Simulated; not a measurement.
# MgO (P-6m2): settings compared

Aim: see how the results for MgO move with the level of theory and the settings. Levels: PBEsol+D3(BJ), LDA. Tasks: band structure, single point, equation of state.

All numbers are computed with an electronic-structure code; they aren't measurements. Logs are shortened: lines on timing, memory, paths and dates and some standing lists are left out, and cuts for length are marked.

## Step 1: The structure

Symmetry: P-6m2, No. 187, hexagonal system. Conventional cell: a = 2.938 Å, b = 2.938 Å, c = 2.680 Å, α = 90.00°, β = 90.00°, γ = 120.00°. Mg (site symmetry -6m2) has 6 O at 2.16 Å as nearest neighbours. O (site symmetry -6m2) is surrounded by 6 Mg at 2.16 Å.

Measurements of this composition are mostly on another form, of space group No. 225.

## Step 2: Band structure, PBEsol+D3(BJ)

input.yaml reads:

```yaml
crystal:
  lattice:
    - [2.9380209034, 0.0, 0.0]
    - [-1.4690104517, 2.5444007392, 0.0]
    - [0.0, 0.0, 2.67968]
  atoms:
    - { symbol: Mg, position: [0.0, 0.0, 0.0] }
    - { symbol: O, position: [0.3333333333, 0.6666666667, 0.5] }
kpoints:
  mp_grid: { grid: [10, 10, 10] }
  band_path:
    path:
      - [0.0, 0.0, 0.0]
      - [0.5, 0.0, 0.0]
      - [0.3333333333, 0.3333333333, 0.0]
      - [0.0, 0.0, 0.0]
      - [0.0, 0.0, 0.5]
      - [0.5, 0.0, 0.5]
      - [0.3333333333, 0.3333333333, 0.5]
      - [0.0, 0.0, 0.5]
    npoints: 10
scf:
  occupations: { method: fermi_dirac, width: 0.05 }
hamiltonian:
  xc: pbesol
  dispersion: d3bj
  pseudopotentials: { kind: all_electron, lapw: { basis_error: 0.001 } }
output:
  forces: true
  stress: true
  eigenvalues: true
```

Potentials or basis: all-electron LAPW, scalar-relativistic.

Launch:

```console
> dft run input.yaml --threads 1 --pin off --max-ram 3072MiB --backend cpu --events-out ev --progress --plain --runs-dir out
```

Output:

```text
Warning: RAYON_NUM_THREADS=1 ignored (pool sized by the plan → 1); use --threads N
LAPW: plane waves up to 8.796 Å⁻¹, error target 1.0e-3 eV per atom; small_component_spin mean_spin; O in spheres of 1.064 Å, 6 of its electrons in bands, Dirac shells []; Mg in spheres of 1.097 Å, 10 of its electrons in bands, Dirac shells [] (how accurate: hamiltonian.pseudopotentials.lapw.basis_error, Limitations)
Engine: dft, x86_64-unknown-linux-gnu
Pseudopotentials: kind: all_electron
Pseudopotential: Mg, LAPW, valence charge 10, lapw/all_electron/scalar/gaussian/Mg, Koelling and Harmon's equation, gaussian nucleus
Pseudopotential: O, LAPW, valence charge 6, lapw/all_electron/scalar/gaussian/O, Koelling and Harmon's equation, gaussian nucleus
Functional definition: PBEsol
  exchange = pbesol_x
  correlation = pbesol_c
Crystal: 2 atoms, lattice volume = 20.032 Å³
Basis set: ecut = 294.79339559789173 eV, 229 PW (Γ), exchange–correlation at level 2
Bands: 12, of which v1, the nominal top of the filled ones, is band 8 counted from 1 (7 counted from 0)
Symmetry: 12 space group operations
Space group: P-6m2 (ITA 187), of the structure as read, at distance tolerance 2.7e-5 Å
k-points: 84 of 1000 (time reversal used)
Non-local potential: Mg, projectors of the file, none
Non-local potential: O, projectors of the file, none
Initial density: superposition of atomic densities (chi_scale 0.1, normalization cell, long waves kept (reshape's long-wave potential 0.00 eV rms))
Initial wavefunctions: plane waves of lowest kinetic energy (no species holds an atomic orbital)
Functional: x = pbesol(κ = 0.804, μ = 0.12345679012345678), c = pbesol(β = 0.046)
iter 1 solved again at ethr=1.51e-2 eV; its pass at ethr=1.00e-1 eV (dr2=2.42e0 eV) is discarded
SCF iter   1: F=—  HF=-7485.812967 eV  |F-HF|=—  |Δ(HF+E_count)|=         —  Δρ=9.91e-2  dr2=2.42e0  ethr=1.51e-2  ⟨swp⟩=2.0  Hψ=6975  notcnv=0
preconditioner: auto → none  [insulator: Δε(μ)=5.287 eV  Ē_g=19.420 eV  σ=0.050 eV  W_gap=1.00  n_scr=8 (ndim 8)  ℏωp=23.5 eV  f_vac=0.000  D(μ)=0.00/eV (n_scr^D=0)  ε∞_Penn≈2.5]
iter 2 solved again at ethr=4.12e-4 eV; its pass at ethr=1.51e-2 eV (dr2=6.58e-2 eV) is discarded
SCF iter   2: F=—  HF=-7484.575000 eV  |F-HF|=—  |Δ(HF+E_count)|=    1.24e0  Δρ=2.29e-2  dr2=6.56e-2  ethr=4.12e-4  ⟨swp⟩=2.5  Hψ=5514  notcnv=0
SCF iter   3: F=—  HF=-7484.203045 eV  |F-HF|=—  |Δ(HF+E_count)|=   3.72e-1  Δρ=1.57e-2  dr2=6.50e-2  ethr=4.10e-4  ⟨swp⟩=3.0  Hψ=3409  notcnv=0
SCF iter   4: F=—  HF=-7484.188755 eV  |F-HF|=—  |Δ(HF+E_count)|=         —  Δρ=8.81e-4  dr2=1.43e-4  ethr=4.06e-4  ⟨swp⟩=2.0  Hψ=3024  notcnv=0
the basis was enlarged: its passes take 288.9 KiB over the memory plan, 1 of 1 planned eigensolver slots
SCF iter   5: F=—  HF=-7484.188642 eV  |F-HF|=—  |Δ(HF+E_count)|=   1.12e-4  Δρ=9.99e-5  dr2=8.09e-7  ethr=8.93e-7  ⟨swp⟩=2.4  Hψ=2727  notcnv=0
SCF iter   6: F=—  HF=-7484.188643 eV  |F-HF|=—  |Δ(HF+E_count)|=   5.09e-7  Δρ=1.38e-5  dr2=2.64e-8  ethr=5.06e-9  ⟨swp⟩=3.0  Hψ=2992  notcnv=0
SCF iter   7: F=-7484.188643 eV  HF=-7484.188643 eV  |F-HF|=2.26e-10  |Δ(HF+E_count)|=   2.92e-7  Δρ=3.82e-6  dr2=1.83e-9  ethr=1.65e-10  ⟨swp⟩=2.0  Hψ=2689  notcnv=0
SCF 1 converged in 7 iterations: F = -7484.188643 eV  dr2 = 1.83e-9
NSCF: frozen V_eff on 71 k-points
SCF converged after 7 iterations
Free energy (F): -7484.188643 eV
Harris-Foulkes:  -7484.188643 eV  (|F-HF|=2.26e-10)
Internal energy: -7484.188643 eV  (E = F + TS)
E sigma→0 (E₀):  -7484.188643 eV
Fermi energy:    9.077570 eV
--- Per-component energies (eV) ---
  E_band       = -310.320611
  E_kinetic    = 7483.634227
  E_xc         = -663.860982
  E_electrostatic = -14303.498419  (all electrons and nuclei)
  E_disp       = -0.463468  (pairwise vdW)
  E_smearing   = -0.000000  (= −TS)
  E_closure    = 0.000000  (closes the sum)
  E_atoms      = -7471.950774  (free atoms, spherical and without spin; not in F)
  Σ components = -7484.188643   (vs F -7484.188643, Δ=0.00e0)
  Basis errors (estimates in eV, not in F): energy 3.6e-4 per atom: plane waves 3.2e-4 (1.8e-4 summed), levels above the bands 7.3e-120, relativity 5.2e-8, radial functions 4.0e-5, core shells 1.6e-6; eigenvalues (radial functions only) 1.2e-5; not estimated: angular momenta, meshes, grids; target (lapw.basis_error) 1.0e-3; muffin-tin radii O 1.064 Å, Mg 1.097 Å
--- Forces (eV/Å), atoms counted from 1 ---
  atom   1  Mg    -0.00000000    -0.00000000    -0.00000000
  atom   2  O      0.00000000     0.00000000    -0.00000000
  max |Σ_I F_I| component: 5.20e-17 eV/Å
--- Stress (GPa, compression-positive) ---
       -7.566726      -0.000000       0.000000
        0.000000      -7.566726       0.000000
        0.000000       0.000000      -7.729996
  P = ⅓ Tr σ = -7.6211 GPa (-76.211 kbar)
--- Band table (eV; the first three rows and the last of 84) ---
  k-point 0: bands = ["-65.4006", "-32.3342", "-32.3342", "-32.2783", "-9.8257", "6.9304", "6.9304", "7.1325", "10.4605", "19.2389", "22.9888", "22.9888"]
  k-point 1: bands = ["-65.3995", "-32.3332", "-32.3332", "-32.2898", "-9.7335", "6.3631", "6.9762", "6.9762", "11.0599", "19.3371", "23.1170", "23.1170"]
  k-point 2: bands = ["-65.3967", "-32.3304", "-32.3304", "-32.3199", "-9.4798", "4.9048", "7.0990", "7.0990", "12.1629", "19.2923", "23.4931", "23.4931"]
  k-point 83: bands = ["-65.3820", "-32.3789", "-32.3736", "-32.3607", "-7.9211", "3.9686", "4.7811", "5.3707", "13.7248", "18.1858", "20.7570", "21.9877"]
```

Run time: 13 s. Hardware: 1 thread of Intel Xeon at 2.70GHz, shared host; peak memory 0.3 GiB.

What came out:

- Free energy: -7484.1886 eV
- Pressure: -7.6 GPa
- Band gap on the k mesh: 2.93 eV, indirect (least direct gap 3.33 eV)
- Band gap along the path: 2.92 eV, indirect (least direct gap 3.33 eV)

Levels at the corners of the path, in eV from the valence-band top:
```tsv
point	band 4	band 5	band 6	band 7	band 8	band 9	band 10	band 11	band 12
Γ	-39.81	-17.36	-0.61	-0.61	-0.40	2.92	11.70	15.45	15.45
M	-39.81	-16.29	-4.93	-1.32	-0.05	6.47	10.47	12.95	17.70
K	-39.81	-16.15	-3.72	-3.71	0.00	8.34	11.21	11.42	19.31
Γ	-39.81	-17.36	-0.61	-0.61	-0.40	2.92	11.70	15.45	15.45
A	-39.86	-16.24	-5.40	-0.10	-0.10	8.16	8.93	17.43	17.43
L	-39.87	-15.54	-3.74	-3.38	-0.83	5.70	11.27	13.90	14.72
H	-39.90	-15.44	-3.53	-2.51	-2.49	6.21	10.44	13.31	14.58
A	-39.86	-16.24	-5.40	-0.10	-0.10	8.16	8.93	17.43	17.43
```

PBEsol gaps usually lie below the measured ones, often by a third to a half.

## Step 3: Single point, LDA, 9.42 Å³/atom (volume scaled by 0.94)

input.yaml reads:

```yaml
crystal:
  lattice:
    - [2.8780444641, 0.0, 0.0]
    - [-1.439022232, 2.4924596191, 0.0]
    - [0.0, 0.0, 2.6249773038]
  atoms:
    - { symbol: Mg, position: [0.0, 0.0, 0.0] }
    - { symbol: O, position: [0.3333333333, 0.6666666667, 0.5] }
kpoints:
  mp_grid: { grid: [10, 10, 10] }
scf:
  occupations: { method: gaussian, width: 0.05 }
hamiltonian:
  xc: lda
  pseudopotentials: { kind: all_electron, lapw: { basis_error: 0.001 } }
output:
  forces: true
  stress: true
  eigenvalues: true
```

Potentials or basis: all-electron LAPW, scalar-relativistic.

Launch:

```console
> dft run input.yaml --threads 1 --pin off --max-ram 3072MiB --backend cpu --events-out ev --progress --plain --runs-dir out
```

Output:

```text
Warning: RAYON_NUM_THREADS=1 ignored (pool sized by the plan → 1); use --threads N
LAPW: plane waves up to 9.006 Å⁻¹, error target 1.0e-3 eV per atom; small_component_spin mean_spin; O in spheres of 1.040 Å, 8 of its electrons in bands, Dirac shells []; Mg in spheres of 1.077 Å, 10 of its electrons in bands, Dirac shells [] (how accurate: hamiltonian.pseudopotentials.lapw.basis_error, Limitations)
[... 3 set-up lines as earlier in the session ...]
Pseudopotential: O, LAPW, valence charge 8, lapw/all_electron/scalar/gaussian/O, Koelling and Harmon's equation, gaussian nucleus
Functional definition: SPW92
  exchange = slater_x
  correlation = pw_c
Crystal: 2 atoms, lattice volume = 18.830 Å³
Basis set: ecut = 309.0428391208284 eV, 229 PW (Γ), exchange–correlation at level 2
Bands: 13, of which v1, the nominal top of the filled ones, is band 9 counted from 1 (8 counted from 0)
[... 2 set-up lines as earlier in the session ...]
k-points: 84 of 1000 (time reversal used)
[... 4 set-up lines as earlier in the session ...]
Functional: x = slater, c = lda
iter 1 solved again at ethr=1.41e-2 eV; its pass at ethr=1.00e-1 eV (dr2=2.54e0 eV) is discarded
SCF iter   1: F=—  HF=-7469.752418 eV  |F-HF|=—  |Δ(HF+E_count)|=         —  Δρ=1.07e-1  dr2=2.54e0  ethr=1.41e-2  ⟨swp⟩=2.0  Hψ=7273  notcnv=0
preconditioner: auto → none  [insulator: Δε(μ)=5.937 eV  Ē_g=20.073 eV  σ=0.050 eV  W_gap=1.00  n_scr=8 (ndim 8)  ℏωp=24.2 eV  f_vac=0.000  D(μ)=0.00/eV (n_scr^D=0)  ε∞_Penn≈2.5]
iter 2 solved again at ethr=3.59e-4 eV; its pass at ethr=1.41e-2 eV (dr2=6.46e-2 eV) is discarded
SCF iter   2: F=—  HF=-7468.386877 eV  |F-HF|=—  |Δ(HF+E_count)|=    1.37e0  Δρ=2.42e-2  dr2=6.45e-2  ethr=3.59e-4  ⟨swp⟩=2.3  Hψ=5866  notcnv=0  defer=3
SCF iter   3: F=—  HF=-7468.013933 eV  |F-HF|=—  |Δ(HF+E_count)|=   3.73e-1  Δρ=1.63e-2  dr2=6.31e-2  ethr=3.58e-4  ⟨swp⟩=3.0  Hψ=3631  notcnv=0
SCF iter   4: F=—  HF=-7467.992400 eV  |F-HF|=—  |Δ(HF+E_count)|=         —  Δρ=1.10e-3  dr2=2.12e-4  ethr=3.51e-4  ⟨swp⟩=2.0  Hψ=3232  notcnv=0
the basis was enlarged: its passes take 54.6 KiB over the memory plan, 1 of 1 planned eigensolver slots
SCF iter   5: F=—  HF=-7467.992220 eV  |F-HF|=—  |Δ(HF+E_count)|=   1.80e-4  Δρ=1.16e-4  dr2=7.90e-7  ethr=1.18e-6  ⟨swp⟩=2.4  Hψ=2977  notcnv=0
SCF iter   6: F=—  HF=-7467.992219 eV  |F-HF|=—  |Δ(HF+E_count)|=   1.03e-6  Δρ=1.65e-5  dr2=2.54e-8  ethr=4.39e-9  ⟨swp⟩=3.0  Hψ=3198  notcnv=0
SCF iter   7: F=-7467.992218 eV  HF=-7467.992218 eV  |F-HF|=3.37e-10  |Δ(HF+E_count)|=   3.37e-7  Δρ=2.72e-6  dr2=6.20e-10  ethr=1.41e-10  ⟨swp⟩=2.0  Hψ=2944  notcnv=0
SCF 1 converged in 7 iterations: F = -7467.992218 eV  dr2 = 6.20e-10
SCF converged after 7 iterations
Free energy (F): -7467.992218 eV
Harris-Foulkes:  -7467.992218 eV  (|F-HF|=3.37e-10)
Internal energy: -7467.992218 eV  (E = F + TS)
E sigma→0 (E₀):  -7467.992218 eV
Fermi energy:    9.751984 eV
--- Per-component energies (eV) ---
  E_band       = -1284.190325
  E_kinetic    = 7461.421215
  E_xc         = -648.078294
  E_electrostatic = -14281.335140  (all electrons and nuclei)
  E_smearing   = -0.000000  (= −TS)
  E_closure    = 0.000000  (closes the sum)
  E_atoms      = -7455.442957  (free atoms, spherical and without spin; not in F)
  Σ components = -7467.992218   (vs F -7467.992218, Δ=0.00e0)
  Basis errors (estimates in eV, not in F): energy 3.7e-4 per atom: plane waves 3.4e-4 (1.9e-4 summed), levels above the bands 0.0e0, relativity 4.7e-9, radial functions 3.0e-5, core shells 4.8e-12; eigenvalues (radial functions only) 1.3e-5; not estimated: angular momenta, meshes, grids; target (lapw.basis_error) 1.0e-3; muffin-tin radii O 1.040 Å, Mg 1.077 Å
--- Forces (eV/Å), atoms counted from 1 ---
  atom   1  Mg    -0.00000000    -0.00000000     0.00000000
  atom   2  O      0.00000000     0.00000000     0.00000000
  max |Σ_I F_I| component: 2.08e-17 eV/Å
--- Stress (GPa, compression-positive) ---
       -0.985836       0.000000       0.000000
        0.000000      -0.985836       0.000000
        0.000000       0.000000       0.007901
  P = ⅓ Tr σ = -0.6546 GPa (-6.546 kbar)
--- Band table (eV; the first three rows and the last of 84) ---
  k-point 0: bands = ["-491.5554", "-64.3066", "-31.7039", "-31.7039", "-31.6445", "-9.4578", "7.3924", "7.3924", "7.6259", "11.4664", "19.8834", "23.8668", "23.8668"]
  k-point 1: bands = ["-491.5554", "-64.3051", "-31.7025", "-31.7025", "-31.6591", "-9.3532", "6.8419", "7.4416", "7.4416", "12.0480", "20.0371", "23.9909", "23.9909"]
  k-point 2: bands = ["-491.5554", "-64.3013", "-31.6989", "-31.6989", "-31.6974", "-9.0640", "5.3092", "7.5733", "7.5733", "13.1463", "20.1233", "24.3540", "24.3540"]
  k-point 83: bands = ["-491.5554", "-64.2807", "-31.7706", "-31.7546", "-31.7377", "-7.2663", "4.2451", "5.0903", "5.7128", "14.3442", "19.1221", "21.8221", "22.9738"]
```

It took 12 s on 1 thread of Intel Xeon at 2.70GHz, shared host; peak memory 0.3 GiB.

Results:

* Free energy: -7467.9922 eV
* Pressure: -0.7 GPa
* Band gap on the k mesh: 3.43 eV, indirect (least direct gap 3.84 eV)

## Step 4: Single point, LDA, 9.62 Å³/atom (volume scaled by 0.96)

Changes to input.yaml since step 3:

```diff
@@ -2,5 +2,5 @@
   lattice:
-    - [2.8780444641, 0.0, 0.0]
-    - [-1.439022232, 2.4924596191, 0.0]
-    - [0.0, 0.0, 2.6249773038]
+    - [2.8983130506, 0.0, 0.0]
+    - [-1.4491565253, 2.51001273, 0.0]
+    - [0.0, 0.0, 2.6434636685]
   atoms:
```

Launch:

```console
> dft run input.yaml --threads 1 --pin off --max-ram 3072MiB --backend cpu --events-out ev --progress --plain --runs-dir out
```

Run time: 14 s. Hardware: 1 thread of Intel Xeon at 2.70GHz, shared host; peak memory 0.3 GiB.

It converged, with:

| Property | Result |
| --- | --- |
| Free energy | -7467.9866 eV |
| Pressure | -3.8 GPa |
| Band gap on the k mesh | 3.26 eV, indirect (least direct gap 3.67 eV) |

## Step 5: Single point, LDA, 9.82 Å³/atom (volume scaled by 0.98)

Changes to input.yaml since step 4:

```diff
@@ -2,5 +2,5 @@
   lattice:
-    - [2.8983130506, 0.0, 0.0]
-    - [-1.4491565253, 2.51001273, 0.0]
-    - [0.0, 0.0, 2.6434636685]
+    - [2.9183020482, 0.0, 0.0]
+    - [-1.4591510241, 2.5273237096, 0.0]
+    - [0.0, 0.0, 2.6616950286]
   atoms:
```

Launch:

```console
> dft run input.yaml --threads 1 --pin off --max-ram 3072MiB --backend cpu --events-out ev --progress --plain --runs-dir out
```

Run time: 14 s. Hardware: 1 thread of Intel Xeon at 2.70GHz, shared host; peak memory 0.3 GiB.

The run converged. Its results:

* Free energy: -7467.9734 eV
* Pressure: -6.6 GPa
* Band gap on the k mesh: 3.11 eV, indirect (least direct gap 3.51 eV)

## Step 6: Single point, LDA, 10.02 Å³/atom

Changes to input.yaml since step 5:

```diff
@@ -2,5 +2,5 @@
   lattice:
-    - [2.9183020482, 0.0, 0.0]
-    - [-1.4591510241, 2.5273237096, 0.0]
-    - [0.0, 0.0, 2.6616950286]
+    - [2.9380209034, 0.0, 0.0]
+    - [-1.4690104517, 2.5444007392, 0.0]
+    - [0.0, 0.0, 2.67968]
   atoms:
```

Potentials or basis: all-electron LAPW, scalar-relativistic.

Launch:

```console
> dft run input.yaml --threads 1 --pin off --max-ram 3072MiB --backend cpu --events-out ev --progress --plain --runs-dir out
```

Wall time 9.9 s (1 thread of Intel Xeon at 2.70GHz, shared host); peak memory 0.29 GiB.

Results (log left out):

```
Free energy            : -7467.9535 eV
Pressure               : -9.2 GPa
Band gap on the k mesh : 2.96 eV, indirect (least direct gap 3.35 eV)
```

## Step 7: Single point, LDA, 10.22 Å³/atom (volume scaled by 1.02)

Changes to input.yaml since step 6:

```diff
@@ -2,5 +2,5 @@
   lattice:
-    - [2.9380209034, 0.0, 0.0]
-    - [-1.4690104517, 2.5444007392, 0.0]
-    - [0.0, 0.0, 2.67968]
+    - [2.9574785625, 0.0, 0.0]
+    - [-1.4787392813, 2.5612515663, 0.0]
+    - [0.0, 0.0, 2.6974267424]
   atoms:
```

Launch:

```console
> dft run input.yaml --threads 1 --pin off --max-ram 3072MiB --backend cpu --events-out ev --progress --plain --runs-dir out
```

Wall time 13 s (1 thread of Intel Xeon at 2.70GHz, shared host); peak memory 0.29 GiB.

Results (log left out):

```yaml
Free_energy: -7467.9277 eV
Pressure: -11.5 GPa
Band_gap_on_the_k_mesh: 2.81 eV, indirect (least direct gap 3.20 eV)
```

## Step 8: Single point, LDA, 10.42 Å³/atom (volume scaled by 1.04)

Changes to input.yaml since step 7:

```diff
@@ -2,5 +2,5 @@
   lattice:
-    - [2.9574785625, 0.0, 0.0]
-    - [-1.4787392813, 2.5612515663, 0.0]
-    - [0.0, 0.0, 2.6974267424]
+    - [2.9766835069, 0.0, 0.0]
+    - [-1.4883417534, 2.577883536, 0.0]
+    - [0.0, 0.0, 2.7149429912]
   atoms:
```

Launch:

```console
> dft run input.yaml --threads 1 --pin off --max-ram 3072MiB --backend cpu --events-out ev --progress --plain --runs-dir out
```

Wall time 9.1 s (1 thread of Intel Xeon at 2.70GHz, shared host); peak memory 0.29 GiB.

The run converged. Its results:

| Property | Result |
| --- | --- |
| Free energy | -7467.8964 eV |
| Pressure | -13.5 GPa |
| Band gap on the k mesh | 2.67 eV, indirect (least direct gap 3.06 eV) |

## Step 9: Single point, LDA, 10.62 Å³/atom (volume scaled by 1.06)

Changes to input.yaml since step 8:

```diff
@@ -2,5 +2,5 @@
   lattice:
-    - [2.9766835069, 0.0, 0.0]
-    - [-1.4883417534, 2.577883536, 0.0]
-    - [0.0, 0.0, 2.7149429912]
+    - [2.9956437857, 0.0, 0.0]
+    - [-1.4978218928, 2.5943036191, 0.0]
+    - [0.0, 0.0, 2.732236088]
   atoms:
```

Potentials or basis: all-electron LAPW, scalar-relativistic.

Launch:

```console
> dft run input.yaml --threads 1 --pin off --max-ram 3072MiB --backend cpu --events-out ev --progress --plain --runs-dir out
```

Wall time 10 s (1 thread of Intel Xeon at 2.70GHz, shared host); peak memory 0.29 GiB.

Results (log left out):

```yaml
Free_energy: -7467.8602 eV
Pressure: -15.3 GPa
Band_gap_on_the_k_mesh: 2.54 eV, indirect (least direct gap 2.92 eV)
```

## Step 10: Equation of state, LDA

Potentials or basis: all-electron LAPW, scalar-relativistic.

No new run: the results of the series are fitted here.

Results:

```yaml
Equilibrium_volume: "9.38 Å³/atom (rough: see the caveat)"
Bulk_modulus_at_fixed_shape_and_positions: 159 GPa (rough)
```

Energy against volume, from the lowest point:
| volume (Å³/atom) | energy (meV/atom) |
| --- | --- |
| 9.415 | 0.00 |
| 9.615 | 2.83 |
| 9.816 | 9.41 |
| 10.016 | 19.35 |
| 10.216 | 32.28 |
| 10.417 | 47.92 |
| 10.617 | 66.00 |

Caveat: the minimum lies near or beyond the end of the volumes run; the cell was scaled at fixed shape and fractional positions, which overstates the stiffness of a crystal with free parameters, most of all of layers and chains.
